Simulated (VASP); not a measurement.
**HfS2: relaxation of cell and atoms with PBE**

HfS2:

```
Hf S
1.0
     3.63966    0.00000    0.00000
    -1.81983    3.15204    0.00000
     0.00000    0.00000    6.05556
Hf S
1 2
Direct
  0.00000 0.00000 0.00000
  0.33333 0.66667 0.23605
  0.66667 0.33333 0.76395
```

The cell is a database's computed one.

- Program: VASP 6.6.1
- Task: relaxation of cell and atoms
- Functional: PBE
- Potentials or basis: VASP PAW PBE potentials, release 54 (Hf, S)
- Cutoff: 580 eV
- k mesh: 8 × 8 × 5
- Occupations: fermi-dirac, width 0.05 eV
- Spin: no spin polarisation
- Further INCAR settings: ALGO = Normal; EDIFF = 1e-06; IBRION = 2; EDIFFG = -0.005; NSW = 40; ISIF = 3

```
Relaxed volume                         : 25.42 Å³/atom
Relaxed cell                           : a = 3.637 Å, b = 3.637 Å, c = 6.655 Å, α = 90.00°, β = 90.00°, γ = 120.00°
Space group after relaxing (to 0.05 Å) : P-3m1 (No. 164)
Energy gained by relaxing              : 6.1 meV/atom
Ionic steps                            : 28
Pressure after relaxing                : 0.0 GPa
Band gap on the k mesh                 : 1.22 eV, indirect (least direct gap 2.04 eV)
```

Step by step:
```
step  energy change (eV)  largest force (eV/Å)  pressure (GPa)  volume (Å³)
   1              0.0000                0.1156            0.96        69.47
   2             -0.0003                0.2342           -1.22        70.88
   3             -0.0031                0.0634           -0.18        70.18
   4             -0.0051                0.0832           -0.04        70.21
   5             -0.0060                0.1059            0.15        70.24
   6             -0.0074                0.0857            0.22        70.50
   7             -0.0108                0.0206            0.36        71.26
   8             -0.0138                0.1114            0.76        72.81
   9             -0.0144                0.0954            0.65        73.03
  10             -0.0158                0.0472            0.22        73.69
  11             -0.0161                0.0457           -0.49        75.01
  12             -0.0163                0.0083           -0.21        74.49
  13             -0.0165                0.0125           -0.20        74.60
  14             -0.0171                0.0217           -0.20        74.91
  15             -0.0177                0.0394           -0.17        75.52
  16             -0.0176                0.0693           -0.09        76.74
  17             -0.0179                0.0487           -0.13        76.04
  18             -0.0181                0.0009            0.16        76.00
  19             -0.0181                0.0108            0.08        76.01
  20             -0.0182                0.0040            0.07        76.11
  21             -0.0182                0.0047            0.03        76.24
  22             -0.0182                0.0041            0.01        76.22
  23             -0.0182                0.0001            0.04        76.16
  24             -0.0182                0.0012            0.04        76.20
  25             -0.0182                0.0026            0.05        76.21
  26             -0.0182                0.0033            0.04        76.22
  27             -0.0182                0.0096           -0.04        76.29
  28             -0.0182                0.0018            0.00        76.25
```

Final structure:
```xyz
3
Lattice="3.6373 0.0000 0.0000 -1.8186 3.1500 0.0000 0.0000 0.0000 6.6548" Properties=species:S:1:pos:R:3 pbc="T T T"
Hf    0.0000    0.0000    0.0000
S     0.0000    2.1000    1.4441
S     1.8186    1.0500    5.2107
```

Levels at points of the mesh, in eV from the valence-band top:
| k point | band 6 | band 7 | band 8 | band 9 | band 10 | band 11 |
| --- | --- | --- | --- | --- | --- | --- |
| (0.00, 0.00, 0.00) | -0.42 | 0.00 | 0.00 | 2.05 | 2.05 | 2.67 |
| (0.50, 0.00, 0.00) | -2.29 | -1.48 | -1.09 | 1.32 | 4.08 | 4.13 |

Run time: 4.4 min on 1 thread of Intel(R) Xeon(R) Platinum 8488C (Sapphire Rapids), with other jobs on the host, peak memory 0.23 GiB.

Caveat: spin-orbit coupling is left out, which moves the levels of the heavy elements; an odd mesh through Γ misses points on the zone boundary, where band edges often lie; this functional lacks dispersion, which binds the layers, so the pressure and a relaxed spacing across them are unreliable.
